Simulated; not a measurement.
Input and command of a calculation (plane waves; scalar-relativistic PAW potentials unless the input names others):

```yaml
crystal:
  lattice:
    - [-2.122711055, 2.122711055, 5.4639918441]
    - [2.122711055, -2.122711055, 5.4639918441]
    - [2.122711055, 2.122711055, -5.4639918441]
  atoms:
    - { symbol: Sr, position: [0.0, 0.0, 0.0] }
    - { symbol: Al, position: [0.75, 0.25, 0.5] }
    - { symbol: Al, position: [0.25, 0.75, 0.5] }
    - { symbol: Al, position: [0.3856776885, 0.3856776885, 0.0] }
    - { symbol: Al, position: [0.6143223115, 0.6143223115, 0.0] }
basis:
  ecutwfc: 420
kpoints:
  mp_grid: { grid: [12, 11, 13] }
hamiltonian:
  xc: pbe
scf:
  occupations: { method: gaussian, width: 0.1 }
  max_iter: 75
output:
  forces: true
  eigenvalues: true
  stress: true
```

```bash
dft run input.yaml --threads 1 --pin off --max-ram 2560MiB --backend cpu --events-out ev --progress --plain --runs-dir out
```

Abridged log:
```
Warning: crystal.symmetry: narrowed to the stabiliser of the k-point mesh — unitary ops 16 → 2; excluded 14 operations that carry a point of the 12×11×13 mesh (shift [0, 0, 0]) off the mesh (the run samples exactly the mesh kpoints.mp_grid names, as under crystal.symmetry.detect: false, and its converged state has the mesh's symmetry, not the crystal's; ε∞, the Born charges and the force constants of a linear response (`dielectric:` by the response, `phonons.method: dfpt`) are averaged over those of the crystal's operations that the state keeps within a tolerance, where `mesh_tensors`, `unaver ...
Basis set: ecut = 420 eV, 1915 PW (Γ), FFT grids on a1+a3, a2+a3, a3, exchange–correlation on 60×60×90 points (8 copies of the dense FFT grid, shifted against one another)
Bands: 16, of which v1, the nominal top of the filled ones, is band 11 counted from 1 (10 counted from 0)
Symmetry: 2 space group operations
k-points: 859 of 1716
SCF iter   1: F=—  HF=-5695.030982 eV  |F-HF|=—  |Δ(HF+E_count)|=         —  Δρ=1.22e-3  dr2=1.88e-3  ethr=1.77e-3  ⟨swp⟩=8.0  Hψ=103467  notcnv=0
SCF iter   2: F=—  HF=-5695.031305 eV  |F-HF|=—  |Δ(HF+E_count)|=   3.23e-4  Δρ=8.58e-4  dr2=1.43e-3  ethr=8.54e-6  ⟨swp⟩=2.3  Hψ=30207  notcnv=0
SCF iter   3: F=—  HF=-5695.031026 eV  |F-HF|=—  |Δ(HF+E_count)|=   2.78e-4  Δρ=3.43e-4  dr2=2.17e-4  ethr=6.48e-6  ⟨swp⟩=1.7  Hψ=17343  notcnv=0
SCF iter   4: F=—  HF=-5695.030973 eV  |F-HF|=—  |Δ(HF+E_count)|=   5.37e-5  Δρ=6.22e-5  dr2=4.68e-6  ethr=9.88e-7  ⟨swp⟩=2.1  Hψ=18984  notcnv=0
SCF iter   5: F=—  HF=-5695.031015 eV  |F-HF|=—  |Δ(HF+E_count)|=   4.25e-5  Δρ=1.72e-5  dr2=5.08e-7  ethr=2.13e-8  ⟨swp⟩=2.3  Hψ=18863  notcnv=0
SCF iter   6: F=-5695.031015 eV  HF=-5695.031015 eV  |F-HF|=7.70e-8  |Δ(HF+E_count)|=   7.21e-8  Δρ=6.13e-6  dr2=9.38e-8  ethr=4.55e-10  ⟨swp⟩=7.9  Hψ=70308  notcnv=0
SCF 1 converged in 6 iterations: F = -5695.031015 eV  dr2 = 9.38e-8
SCF converged after 6 iterations
Free energy (F): -5695.031015 eV
Harris-Foulkes:  -5695.031015 eV  (|F-HF|=7.70e-8)
Internal energy: -5695.024514 eV  (E = F + TS)
E sigma→0 (E₀):  -5695.027764 eV
Entropy (-TS):   -0.006502 eV (-1.300 meV/atom)
Fermi energy:    8.318067 eV
--- Forces (eV/Å), atoms counted from 1 ---
  atom   1  Sr     0.00000000     0.00000000     0.00000000
  atom   2  Al    -0.00031147    -0.00035609    -0.00187278
  atom   3  Al     0.00031147     0.00035609     0.00187278
  atom   4  Al    -0.00179129     0.00165109    -0.00499177
  atom   5  Al     0.00179129    -0.00165109     0.00499177
--- Stress (GPa, compression-positive) ---
        8.870645       0.008824       0.000404
        0.008824       8.753513      -0.012191
        0.000404      -0.012191       8.896673
  P = ⅓ Tr σ = 8.8403 GPa (88.403 kbar)
```

One setting here is unusual or wrong in general: a mesh that breaks the symmetry (kpoints.mp_grid.grid: [12, 12, 12] → [12, 11, 13]). For this cell it did little harm to the result: the run converged in 6 SCF iterations with an energy at zero smearing 0.38 meV/atom below the reference's, pressure 8.84 GPa, largest force 0.006 eV/Å, no gap on the mesh. The program drops the symmetry operations that the mesh breaks, which leaves more k-points to solve, 859 here. The stress tensor, though, breaks the crystal's symmetry by up to 0.06 GPa, which comes from the mesh. A reference run on usual settings, whose relaxation ended at this geometry, converged, and the end of its own relaxation has pressure 8.85 GPa, largest force 0.006 eV/Å, no gap on the mesh (its cell was held, or driven to that pressure on purpose).

The run took 37 s on 1 thread of Intel(R) Xeon(R) 6975P-C (Granite Rapids) (shared host), peak memory 1.3 GiB.